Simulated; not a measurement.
BW2: band structure with r2SCAN

Crystal: BW2.

```xyz
6
Lattice="-2.7840 2.7840 2.3720 2.7840 -2.7840 2.3720 2.7840 2.7840 -2.3720" Properties=species:S:1:pos:R:3 pbc="T T T"
W     0.9421    1.8419    2.3720
W     1.8419   -0.9421    2.3720
W     1.8419    0.9421    0.0000
W     0.9421    3.7261    0.0000
B     0.0000    0.0000    3.5580
B     0.0000    0.0000    1.1860
```

```json
{
 "Program": "unnamed code",
 "Task": "band structure",
 "Functional": "r2SCAN",
 "Potentials or basis": "built-in PAW",
 "Cutoff": "500 eV (not typed: the program's choice for these potentials)",
 "k mesh": "5 × 5 × 5",
 "Occupations": "fermi-dirac, width 0.05 eV",
 "Spin": "no spin polarisation",
 "Path": "[[\"G\", \"X\", \"M\", \"G\", \"Z\", \"P\", \"N\", \"Z1\", \"M\"], [\"X\", \"P\"]]",
 "Points for each segment of the path": "14"
}
```

| Item | Value |
| --- | --- |
| Pressure | 0.2 GPa |
| Largest force | 0.138 eV/Å |
| Band gap on the k mesh | none (metal or under the smearing width) |

Forces in eV/Å, atoms in the order of the input:
```
W   -0.098  0.098  0.000
W    0.098  0.098  0.000
W    0.098 -0.098  0.000
W   -0.098 -0.098  0.000
B    0.000  0.000  0.000
B    0.000  0.000  0.000
```

Stress tensor (GPa, compression positive):
```
-0.27  0.00  0.00
 0.00 -0.27  0.00
 0.00  0.00  1.22
```

Levels at the corners of the path, in eV from the Fermi level:
```
point  band 27  band 28  band 29  band 30  band 31  band 32  band 33  band 34  band 35  band 36
    Γ    -3.47    -2.96    -1.54    -1.05     0.01     0.89     0.89     1.60     2.53     2.53
    X    -3.04    -2.39    -1.18    -0.54    -0.52     0.39     0.45     0.79     3.08     4.06
    M    -2.04    -2.00    -2.00    -1.99    -1.03     0.12     0.12     0.34     1.69     2.74
    Γ    -3.47    -2.96    -1.54    -1.05     0.01     0.89     0.89     1.60     2.53     2.53
    Z    -2.30    -1.97    -1.97    -1.29    -1.02    -0.31    -0.31     0.75     1.15     3.18
    P    -3.36    -3.36    -2.20    -2.20     0.19     0.19     1.65     1.65     2.71     2.71
    N    -3.05    -3.05    -1.87    -1.87     0.36     0.36     2.09     2.09     2.71     2.71
   Z1    -2.30    -1.97    -1.97    -1.29    -1.02    -0.31    -0.31     0.75     1.15     3.18
    M    -2.04    -2.00    -2.00    -1.99    -1.03     0.12     0.12     0.34     1.69     2.74
    X    -3.04    -2.39    -1.18    -0.54    -0.52     0.39     0.45     0.79     3.08     4.06
    P    -3.36    -3.36    -2.20    -2.20     0.19     0.19     1.65     1.65     2.71     2.71
```

Wall time 24 s on 2 threads of Arm Neoverse N1, on a shared host, peak memory 0.64 GiB.

Caveat: spin-orbit coupling is left out, which moves the levels of the heavy elements; the PAW data sets come from PBE, with cores solved anew for the run's functional, which leaves a small shift of forces and pressure.
